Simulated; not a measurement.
Crystal: CuPd (Skaergaardite).

```
Pd Cu
1.0
     2.98800    0.00000    0.00000
     0.00000    2.98800    0.00000
     0.00000    0.00000    2.98800
Pd Cu
1 1
Direct
  0.50000 0.50000 0.50000
  0.00000 0.00000 0.00000
```

Program: an electronic-structure code. Alike in all runs: no spin polarisation; cell as given; k mesh 9 × 9 × 9; cutoff (eV) 296; smearing fermi-dirac 0.05 eV; basis error allowed 0.001 eV/atom.

**Question.** Order these runs on this cell by their pressure, lowest first.
A. level PBEsol; potentials or basis all-electron LAPW, non-relativistic
B. level PBEsol; potentials or basis all-electron LAPW, scalar-relativistic
C. level r2SCAN; potentials or basis all-electron LAPW, scalar-relativistic
D. level LDA; potentials or basis all-electron LAPW, scalar-relativistic

**Answer.** D (-10.5 GPa), B (-4.6 GPa), C (-1.3 GPa), A (2.4 GPa).

Caveats: relativity is left out, which matters for the heavier elements (some runs).

Not every run made on this cell is shown here.

Cost: 4 timed runs behind this (inputs of 2 atoms) took 4.6 to 22 s of wall time each, on one thread of various AMD EPYC and Arm Neoverse processors. The hosts were shared, and the program was a development build.
